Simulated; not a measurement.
**Hf2Au: equation of state with PBE**

Crystal: Hf2Au.

```
CELL_PARAMETERS angstrom
-1.61545 1.61545 5.80285
1.61545 -1.61545 5.80285
1.61545 1.61545 -5.80285
ATOMIC_POSITIONS crystal
Au 0.00000 0.00000 0.00000
Hf 0.66000 0.66000 0.00000
Hf 0.34000 0.34000 0.00000
```

```yaml
Program: an electronic-structure code
Task: equation of state
Functional: PBE
Potentials_or_basis: built-in PAW
Cutoff: 420 eV
Density_cutoff: 1680 eV
k_mesh: 12 × 12 × 12
Occupations: fermi-dirac, width 0.05 eV
Spin: no spin polarisation
```

The equilibrium volume is 20.66 Å³/atom and the bulk modulus at fixed shape and positions is 134 GPa. The pressure derivative of the bulk modulus is 4.2.

Energy against volume, from the lowest point:
| volume (Å³/atom) | energy (meV/atom) |
| --- | --- |
| 18.980 | 66.01 |
| 19.384 | 36.67 |
| 19.788 | 16.46 |
| 20.191 | 4.51 |
| 20.595 | 0.00 |
| 20.999 | 2.20 |
| 21.403 | 10.46 |

All runs of the series together: 96 s on 2 threads of Intel(R) Xeon(R) Processor @ 2.70GHz (shared host).

Caveat: the cell was scaled at fixed shape and fractional positions, which overstates the stiffness of a crystal with free parameters, most of all of layers and chains. The run has no spin-orbit coupling, so splittings on Au, Hf are missing.
